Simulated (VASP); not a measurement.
Ti3AlC2:

```
Ti Al C
1.0
     3.07200    0.00000    0.00000
    -1.53600    2.66043    0.00000
     0.00000    0.00000   18.73000
Ti Al C
6 2 4
Direct
  0.00000 0.00000 0.00000
  0.00000 0.00000 0.50000
  0.33333 0.66667 0.12900
  0.66667 0.33333 0.62900
  0.33333 0.66667 0.37100
  0.66667 0.33333 0.87100
  0.00000 0.00000 0.25000
  0.00000 0.00000 0.75000
  0.33333 0.66667 0.57010
  0.66667 0.33333 0.07010
  0.33333 0.66667 0.92990
  0.66667 0.33333 0.42990
```

| Item | Value |
| --- | --- |
| Program | VASP 6.6.1 |
| Task | relaxation of cell and atoms |
| Functional | PBEsol |
| Potentials or basis | VASP PAW PBE potentials, release 64 (Ti_sv, Al, C) |
| Cutoff | 600 eV |
| k mesh | 15 × 15 × 2 |
| Occupations | methfessel-paxton, width 0.1 eV |
| Spin | no spin polarisation |

At the start: pressure -6.1 GPa; volume 12.76 Å³/atom.

Question: How do energy, volume and symmetry change on relaxing?

Answer: Over 10 steps the energy falls by 11.9 meV/atom and the volume is 12.43 Å³/atom (-2.6 %); space group P6_3/mmc (No. 194, to 0.05 Å).

Step by step:
```
step  energy change (eV)  largest force (eV/Å)  pressure (GPa)  volume (Å³)
   1              0.0000                0.7737           -6.14       153.08
   2              0.0722                0.6711            9.91       142.50
   3             -0.1276                0.1863            0.41       148.24
   4             -0.1276                0.1727            0.55       148.14
   5             -0.1372                0.0882            0.25       148.61
   6             -0.1386                0.0485            0.07       148.88
   7             -0.1416                0.0319           -0.10       149.14
   8             -0.1421                0.0268           -0.22       149.29
   9             -0.1419                0.0328            0.35       148.92
  10             -0.1422                0.0026            0.02       149.14
```

Final structure:
```
Ti Al C
1.0
     3.05112    0.00000    0.00000
    -1.52556    2.64234    0.00000
     0.00000    0.00000   18.49889
Ti Al C
6 2 4
Direct
  0.00000 0.00000 0.00000
  0.00000 0.00000 0.50000
  0.33333 0.66667 0.12695
  0.66667 0.33333 0.62695
  0.33333 0.66667 0.37305
  0.66667 0.33333 0.87305
  0.00000 0.00000 0.25000
  0.00000 0.00000 0.75000
  0.33333 0.66667 0.56921
  0.66667 0.33333 0.06921
  0.33333 0.66667 0.93079
  0.66667 0.33333 0.43079
```

Caveat: the PAW data sets were made with another functional, which shifts forces and pressure a little.

Time and hardware: the PBEsol cell relaxation behind this (12 atoms in its input) took 26 min (wall time) on 4 MPI ranks of Intel Xeon Platinum 8259CL (Skylake/Cascade Lake). Command: `mpirun -np 4 vasp_std > vasp.out`. The host was shared, so the time is rough.
